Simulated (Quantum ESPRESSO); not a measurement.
# SbAs (R3m) in Quantum ESPRESSO: a series of runs

One crystal, SbAs, is run at these levels: LDA, PBE; tasks: phonons.

Program: Quantum ESPRESSO 7.5. These are calculated values, not measurements. Logs are shortened: lines on timing, memory, paths and dates and some standing lists are left out, and cuts for length are marked.

### 1 The crystal as given

It takes space group R3m (No. 160, trigonal). The conventional cell has a = 4.065 Å, b = 4.065 Å, c = 11.150 Å, α = 90.00°, β = 90.00°, γ = 120.00°. Sb (site symmetry 3m) is surrounded by 3 As at 2.73 Å. Around As (site symmetry 3m) lie 3 Sb at 2.73 Å.

The cell is a database's computed one.

### 2 Phonons, LDA

pw.in reads:

```
&CONTROL
  calculation = 'scf'
  prefix = 'pwscf'
  outdir = './tmp'
  pseudo_dir = './pseudo'
  tprnfor = .true.
  tstress = .true.
  disk_io = 'low'
/
&SYSTEM
  ibrav = 0
  celldm(1) = 8
  nat = 2
  ntyp = 2
  ecutwfc = 45
  ecutrho = 360
  nbnd = 16
  occupations = 'smearing'
  smearing = 'mv'
  degauss = 0.00999582
/
&ELECTRONS
  conv_thr = 4d-10
  electron_maxstep = 120
  mixing_beta = 0.5
/
ATOMIC_SPECIES
Sb   121.7600 sb_lda_v1.4.uspp.F.UPF
As    74.9216 as_lda_v1.uspp.F.UPF
CELL_PARAMETERS alat
  0.4801591225063   0.2772199986412   0.8779181679182
 -0.4801591225063   0.2772199986412   0.8779181679182
  0.0000000000000  -0.5544399972588   0.8779181679182
ATOMIC_POSITIONS crystal
Sb     0.7709015900    0.7709015900    0.7709015900
As     0.2291004100    0.2291004100    0.2291004100
K_POINTS automatic
8 8 8 0 0 0
```

relax.in reads:

```
&CONTROL
  calculation = 'vc-relax'
  prefix = 'pwscf'
  outdir = './tmp'
  pseudo_dir = './pseudo'
  tprnfor = .true.
  tstress = .true.
  disk_io = 'low'
  nstep = 40
  forc_conv_thr = 0.0001
  etot_conv_thr = 1d-06
/
&SYSTEM
  ibrav = 0
  celldm(1) = 8
  nat = 2
  ntyp = 2
  ecutwfc = 45
  ecutrho = 360
  nbnd = 16
  occupations = 'smearing'
  smearing = 'mv'
  degauss = 0.00999582
/
&ELECTRONS
  conv_thr = 4d-10
  electron_maxstep = 120
  mixing_beta = 0.5
/
&IONS
  ion_dynamics = 'bfgs'
/
&CELL
  cell_dynamics = 'bfgs'
  press = 0
  press_conv_thr = 0.2
/
ATOMIC_SPECIES
Sb   121.7600 sb_lda_v1.4.uspp.F.UPF
As    74.9216 as_lda_v1.uspp.F.UPF
CELL_PARAMETERS alat
  0.4801591225067   0.2772199986370   0.8779181679169
 -0.4801591225067   0.2772199986370   0.8779181679169
 -0.0000000000000  -0.5544399972623   0.8779181679206
ATOMIC_POSITIONS crystal
Sb     0.7709015900    0.7709015900    0.7709015900
As     0.2291004100    0.2291004100    0.2291004100
K_POINTS automatic
8 8 8 0 0 0
```

scf2.in reads:

```
&CONTROL
  calculation = 'scf'
  prefix = 'pwscf'
  outdir = './tmp'
  pseudo_dir = './pseudo'
  tprnfor = .true.
  tstress = .true.
  disk_io = 'low'
/
&SYSTEM
  ibrav = 0
  celldm(1) = 8
  nat = 2
  ntyp = 2
  ecutwfc = 45
  ecutrho = 360
  nbnd = 16
  occupations = 'smearing'
  smearing = 'mv'
  degauss = 0.00999582
/
&ELECTRONS
  conv_thr = 1d-13
  electron_maxstep = 120
  mixing_beta = 0.5
  startingpot = 'file'
  startingwfc = 'file'
/
ATOMIC_SPECIES
Sb   121.7600 sb_lda_v1.4.uspp.F.UPF
As    74.9216 as_lda_v1.uspp.F.UPF
CELL_PARAMETERS alat
  0.4766542416827   0.2751964547459   0.8215413566434
 -0.4766542416827   0.2751964547459   0.8215413566434
 -0.0000000000000  -0.5503929094918   0.8215413566434
ATOMIC_POSITIONS crystal
Sb     0.7662505974    0.7662505974    0.7662505974
As     0.2337514026    0.2337514026    0.2337514026
K_POINTS automatic
8 8 8 0 0 0
```

ph.in reads:

```
phonons of SbAs
&INPUTPH
  prefix = 'pwscf'
  outdir = './tmp'
  tr2_ph = 1d-18
  fildyn = 'dyn'
  niter_ph = 90
  alpha_mix(1) = 0.4
/
0.0000000000 0.0000000000 0.0000000000
```

dynmat.in reads:

```
&INPUT
  fildyn = 'dyn'
  asr = 'crystal'
  filout = 'dynmat.disp'
  fileig = 'dynmat.eig'
/
```

Potentials or basis: GBRV 1.5 LDA.

Command:

```bash
$ OMP_NUM_THREADS=1 pw.x -in pw.in > pw.out
$ OMP_NUM_THREADS=1 pw.x -in relax.in > relax.out
$ OMP_NUM_THREADS=1 pw.x -in scf2.in > scf2.out
$ OMP_NUM_THREADS=1 ph.x -in ph.in > ph.out
$ OMP_NUM_THREADS=1 dynmat.x -in dynmat.in > dynmat.out
```

pw.out:

```text
This program is part of the open-source Quantum ESPRESSO suite
     for quantum simulation of materials; please cite
[... 9 lines left out ...]
     --------------------
     sticks:   dense  smooth     PW     G-vecs:    dense   smooth      PW
     Sum        1627     811    253                41419    14687    2609

     Using Slab Decomposition

     bravais-lattice index     =            0
     lattice parameter (alat)  =       8.0000  a.u.
     unit-cell volume          =     358.9922 (a.u.)^3
     number of atoms/cell      =            2
     number of atomic types    =            2
     number of electrons       =        20.00
     number of Kohn-Sham states=           16
     kinetic-energy cutoff     =      45.0000  Ry
     charge density cutoff     =     360.0000  Ry
     scf convergence threshold =      4.0E-10
     mixing beta               =       0.5000
     number of iterations used =            8  plain     mixing
     Exchange-correlation= SLA  PZ   NOGX NOGC
                           (   1   1   0   0   0   0   0)

     celldm(1)=   8.000000  celldm(2)=   0.000000  celldm(3)=   0.000000
     celldm(4)=   0.000000  celldm(5)=   0.000000  celldm(6)=   0.000000

     crystal axes: (cart. coord. in units of alat)
               a(1) = (   0.480159   0.277220   0.877918 )
               a(2) = (  -0.480159   0.277220   0.877918 )
               a(3) = (   0.000000  -0.554440   0.877918 )

     reciprocal axes: (cart. coord. in units 2 pi/alat)
               b(1) = (  1.041321  0.601207  0.379686 )
               b(2) = ( -1.041321  0.601207  0.379686 )
               b(3) = (  0.000000 -1.202414  0.379686 )

     PseudoPot. # 1 for Sb read from file:
     sb_lda_v1.4.uspp.F.UPF
     Pseudo is Ultrasoft + core correction, Zval = 15.0
     Generated by new atomic code, or converted to UPF format
     Using radial grid of  891 points,  6 beta functions with:
                l(1) =   0
                l(2) =   0
                l(3) =   1
                l(4) =   1
                l(5) =   2
                l(6) =   2
     Q(r) pseudized with  8 coefficients,  rinner =    1.350   1.350   1.350
                                                       1.350   1.350

     PseudoPot. # 2 for As read from file:
     as_lda_v1.uspp.F.UPF
     Pseudo is Ultrasoft + core correction, Zval =  5.0
     Generated by new atomic code, or converted to UPF format
     Using radial grid of  875 points,  6 beta functions with:
                l(1) =   0
                l(2) =   0
                l(3) =   1
                l(4) =   1
                l(5) =   2
                l(6) =   2
     Q(r) pseudized with  8 coefficients,  rinner =    1.300   1.300   1.300
                                                       1.300   1.300

     atomic species   valence    mass     pseudopotential
     Sb               15.00   121.76000     Sb( 1.00)
     As                5.00    74.92160     As( 1.00)

      6 Sym. Ops. (no inversion) found

   Cartesian axes

     site n.     atom                  positions (alat units)
         1        Sb     tau(   1) = (  -0.0000000   0.0000000   2.0303655  )
         2        As     tau(   2) = (   0.0000000   0.0000000   0.6033942  )

     number of k points=    65  Marzari-Vanderbilt smearing, width (Ry)=  0.0100
                       cart. coord. in units 2pi/alat
        k(    1) = (   0.0000000   0.0000000   0.0000000), wk =   0.0039062
        k(    2) = (   0.0000000  -0.1503018   0.0474608), wk =   0.0234375
        k(    3) = (   0.0000000  -0.3006036   0.0949215), wk =   0.0234375
        k(    4) = (   0.0000000  -0.4509054   0.1423823), wk =   0.0234375
        k(    5) = (   0.0000000   0.6012072  -0.1898431), wk =   0.0117188
        k(    6) = (  -0.1301652  -0.0751509   0.0949215), wk =   0.0234375
[... 57 lines left out ...]
        k(   64) = (   0.9111563   0.3757545  -0.1898431), wk =   0.0234375
        k(   65) = (   0.0000000   0.0000000  -0.5695292), wk =   0.0039062

     Dense  grid:    41419 G-vectors     FFT dimensions: (  54,  54,  54)

     Smooth grid:    14687 G-vectors     FFT dimensions: (  36,  36,  36)

     Initial potential from superposition of free atoms

     starting charge      18.9998, renormalised to      20.0000
     Starting wfcs are   13 randomized atomic wfcs +    3 random wfcs

     Self-consistent Calculation

     iteration #  1     ecut=    45.00 Ry     beta= 0.50
     Davidson diagonalization with overlap
     ethr =  1.00E-02,  avg # of iterations =  7.3

     total energy              =    -224.14021906 Ry
     estimated scf accuracy    <       0.81630973 Ry

     iteration #  2     ecut=    45.00 Ry     beta= 0.50
     Davidson diagonalization with overlap
     ethr =  4.08E-03,  avg # of iterations =  2.0

     total energy              =    -224.34921153 Ry
     estimated scf accuracy    <       0.11156855 Ry

     iteration #  3     ecut=    45.00 Ry     beta= 0.50
     Davidson diagonalization with overlap
     ethr =  5.58E-04,  avg # of iterations =  2.2

     total energy              =    -224.37251149 Ry
     estimated scf accuracy    <       0.00509480 Ry

     iteration #  4     ecut=    45.00 Ry     beta= 0.50
     Davidson diagonalization with overlap
     ethr =  2.55E-05,  avg # of iterations =  4.9

     total energy              =    -224.37316628 Ry
     estimated scf accuracy    <       0.00042447 Ry

     iteration #  5     ecut=    45.00 Ry     beta= 0.50
     Davidson diagonalization with overlap
     ethr =  2.12E-06,  avg # of iterations =  4.2
[... 8 lines left out ...]
     total energy              =    -224.37320739 Ry
     estimated scf accuracy    <       0.00000065 Ry

     iteration #  7     ecut=    45.00 Ry     beta= 0.50
     Davidson diagonalization with overlap
     ethr =  3.24E-09,  avg # of iterations =  3.5

     total energy              =    -224.37320757 Ry
     estimated scf accuracy    <       0.00000004 Ry

     iteration #  8     ecut=    45.00 Ry     beta= 0.50
     Davidson diagonalization with overlap
     ethr =  1.82E-10,  avg # of iterations =  4.1

     total energy              =    -224.37320761 Ry
     estimated scf accuracy    <          4.7E-09 Ry

     iteration #  9     ecut=    45.00 Ry     beta= 0.50
     Davidson diagonalization with overlap
     ethr =  2.37E-11,  avg # of iterations =  2.1

     End of self-consistent calculation

          k = 0.0000 0.0000 0.0000 (  1821 PWs)   bands (ev):

   -20.8776 -20.8776 -20.8485 -20.8485 -20.8406  -5.2254   2.7292   6.1566
     6.6047   6.6047  10.2535  11.2205  11.2205  14.5311  14.5311  14.7029

          k = 0.0000-0.1503 0.0475 (  1826 PWs)   bands (ev):

   -20.8779 -20.8763 -20.8489 -20.8488 -20.8397  -5.0469   2.1525   6.1957
     6.5114   6.6431  10.3219  10.7846  10.9504  13.7061  14.2448  14.5578

          k = 0.0000-0.3006 0.0949 (  1817 PWs)   bands (ev):

   -20.8786 -20.8732 -20.8497 -20.8493 -20.8375  -4.5229   0.8393   6.0663
     6.3172   7.0304   9.5874  10.0835  10.2878  13.8825  14.5490  15.4487

          k = 0.0000-0.4509 0.1424 (  1831 PWs)   bands (ev):

   -20.8794 -20.8703 -20.8505 -20.8498 -20.8353  -3.7129  -0.6188   6.0401
     6.1578   7.4883   8.7245   9.2185   9.7020  14.9017  16.2432  17.1709

          k = 0.0000 0.6012-0.1898 (  1838 PWs)   bands (ev):

   -20.8798 -20.8691 -20.8509 -20.8499 -20.8343  -3.0628  -1.5099   6.0706
     6.1002   7.8847   8.1859   8.8278   9.4811  16.2466  16.9805  18.4826

          k =-0.1302-0.0752 0.0949 (  1820 PWs)   bands (ev):

   -20.8780 -20.8762 -20.8492 -20.8482 -20.8396  -5.0062   2.0519   5.8154
     6.2318   7.3390   9.7625  10.6547  11.5353  13.6628  14.6084  15.1198
[... 161 lines left out ...]
          k =-0.2603 0.4509 0.1424 (  1824 PWs)   bands (ev):

   -20.8774 -20.8714 -20.8513 -20.8493 -20.8344  -3.3184  -0.6533   4.0811
     5.6235   6.4332   9.2969  10.9413  12.1409  13.7459  16.8411  17.8626

          k = 0.6508 0.3758-0.3322 (  1830 PWs)   bands (ev):

   -20.8808 -20.8701 -20.8524 -20.8463 -20.8342  -3.1883  -0.1837   2.9582
     4.9414   5.1924  10.3704  12.7633  14.0138  14.2759  18.6141  18.6956

          k = 0.6508 0.2255-0.2848 (  1833 PWs)   bands (ev):

   -20.8800 -20.8698 -20.8525 -20.8470 -20.8336  -2.8505  -0.5584   2.9167
     4.1962   5.8002  10.6721  11.9993  14.1043  14.5427  17.2383  18.8603

          k = 0.6508 0.0752-0.2373 (  1827 PWs)   bands (ev):

   -20.8773 -20.8713 -20.8519 -20.8485 -20.8336  -2.6467  -1.0296   3.1689
     4.3342   6.3881   9.9174  12.4216  13.4809  13.8667  16.0537  18.7827

          k = 0.6508-0.0752-0.1898 (  1830 PWs)   bands (ev):

   -20.8765 -20.8717 -20.8509 -20.8499 -20.8338  -2.7358  -1.3493   3.8416
     5.4057   6.5472   8.9327  11.4974  12.0872  15.1699  15.9048  17.7765

          k = 0.5207 0.3006-0.2373 (  1835 PWs)   bands (ev):

   -20.8811 -20.8687 -20.8529 -20.8468 -20.8336  -2.9908  -0.4541   3.1955
     4.8887   4.9665  10.2211  12.6352  13.5424  14.2114  18.5553  18.8165

          k = 0.5207 0.1503-0.1898 (  1826 PWs)   bands (ev):

   -20.8796 -20.8697 -20.8524 -20.8478 -20.8340  -3.2001  -0.4307   3.7301
     4.6326   5.7771  10.4653  11.6199  12.6142  13.9285  17.8646  18.3475

          k = 0.3905 0.2255-0.1424 (  1824 PWs)   bands (ev):

   -20.8801 -20.8698 -20.8521 -20.8478 -20.8350  -3.7471   0.1082   4.6750
     5.2322   5.4730  10.2608  11.2923  11.9967  13.3057  17.2920  17.6563

          k = 0.0000 0.0000 0.2848 (  1827 PWs)   bands (ev):

   -20.8781 -20.8781 -20.8474 -20.8474 -20.8398  -4.7512   0.7928   6.7217
     6.7217   7.2775  10.0382  10.0382  10.1232  14.1370  15.4628  15.4628

          k = 0.0000-0.1503 0.3322 (  1826 PWs)   bands (ev):

   -20.8784 -20.8770 -20.8478 -20.8474 -20.8387  -4.4420   0.3405   5.1622
     6.8959   8.4357   8.9495   9.4557  11.5301  14.5424  15.2581  16.8100

          k = 0.0000 0.9018-0.0000 (  1840 PWs)   bands (ev):
[... 64 lines left out ...]
          k =-0.0000 0.9018 0.1424 (  1837 PWs)   bands (ev):

   -20.8797 -20.8738 -20.8490 -20.8470 -20.8363  -3.5052  -0.6106   3.5979
     5.8450   6.8500  10.4819  10.5750  13.0080  14.7000  16.3655  16.8547

          k = 0.9112 0.5261-0.2373 (  1842 PWs)   bands (ev):

   -20.8790 -20.8771 -20.8473 -20.8463 -20.8382  -3.9117  -0.6947   5.3193
     6.3303   7.6786   9.5145   9.9230  11.2192  14.8549  17.2250  17.9939

          k = 0.9112 0.3758-0.1898 (  1836 PWs)   bands (ev):

   -20.8792 -20.8750 -20.8485 -20.8467 -20.8368  -3.6062  -0.6374   4.1299
     5.2445   8.0965   8.9470  11.6969  12.2027  14.9361  15.6908  18.6992

          k = 0.0000 0.0000-0.5695 (  1880 PWs)   bands (ev):

   -20.8788 -20.8788 -20.8464 -20.8464 -20.8390  -4.0207  -0.8402   6.9317
     6.9317   7.6927   9.0726   9.0726   9.8698  15.5896  18.0559  18.0561

     the Fermi energy is     8.4546 ev

!    total energy              =    -224.37320761 Ry
     estimated scf accuracy    <          1.1E-10 Ry
     smearing contrib. (-TS)   =      -0.00001966 Ry
     internal energy E=F+TS    =    -224.37318794 Ry

     The total energy is F=E-TS. E is the sum of the following terms:
     one-electron contribution =     -89.89574678 Ry
     hartree contribution      =      55.19388669 Ry
     xc contribution           =     -74.44701840 Ry
     ewald contribution        =    -115.22430945 Ry

     convergence has been achieved in   9 iterations

     Forces acting on atoms (cartesian axes, Ry/au):

     atom    1 type  1   force =    -0.00000000    0.00000000   -0.00134146
     atom    2 type  2   force =     0.00000000   -0.00000000    0.00134146

     Total force =     0.001897     Total SCF correction =     0.000010

     Computing stress (Cartesian axis) and pressure

          total   stress  (Ry/bohr**3)                   (kbar)     P=      -29.80
  -0.00018843  -0.00000000  -0.00000000          -27.72       -0.00       -0.00
   0.00000000  -0.00018843   0.00000000            0.00      -27.72        0.00
  -0.00000000   0.00000000  -0.00023083           -0.00        0.00      -33.96

=------------------------------------------------------------------------------=
   JOB DONE.
=------------------------------------------------------------------------------=
```

Run time: 19 min. Hardware: 1 thread of Arm Neoverse V1, shared host; peak memory 0.21 GiB.

Results:

```
Free energy                            : -3052.7994 eV
Relaxed volume                         : 24.53 Å³/atom
Relaxed cell                           : a = 4.186 Å, b = 4.186 Å, c = 4.186 Å, α = 57.63°, β = 57.63°, γ = 57.63°
Space group after relaxing (to 0.05 Å) : R3m (No. 160)
Pressure after relaxing                : 0.0 GPa
Band gap on the k mesh                 : none (metal or under the smearing width)
Highest phonon frequency at Γ          : 178 cm⁻¹
```

Step by step:
```tsv
step	energy change (eV)	largest force (eV/Å)	pressure (GPa)	volume (Å³)
1	0.0000	0.0345	-2.98	53.20
2	-0.0130	0.1176	-2.12	52.39
3	-0.0254	0.1969	-0.98	51.31
4	-0.0341	0.2454	0.45	49.93
5	-0.0380	0.2029	0.77	49.42
6	-0.0427	0.1115	0.76	49.07
7	-0.0467	0.0324	0.35	48.87
8	-0.0476	0.0706	0.08	48.96
9	-0.0485	0.0850	-0.12	49.05
10	-0.0494	0.0690	-0.28	49.15
11	-0.0497	0.0330	-0.21	49.13
12	-0.0498	0.0035	-0.04	49.08
13	-0.0498	0.0002	0.00	49.06
```

Final structure:
```
CELL_PARAMETERS angstrom
2.01788 1.16502 3.47793
-2.01788 1.16502 3.47793
0.00000 -2.33004 3.47793
ATOMIC_POSITIONS crystal
Sb 0.76625 0.76625 0.76625
As 0.23375 0.23375 0.23375
```

Phonon frequencies in cm⁻¹ (negative: imaginary):
```
              q point           frequencies
(0.000, 0.000, 0.000)  -7 -7 -6 120 120 178
```

Optical modes at Γ, degenerate ones joined:
```tsv
cm⁻¹	components	symmetry	active in
120	2	E	IR and Raman
178	1	A1	IR and Raman
```

Caveat: the layers were relaxed without a dispersion term, so their spacing and the soft interlayer modes are unreliable. Spin-orbit coupling is left out, which matters for the levels of Sb.

(Part 1 of 2 ends here.)
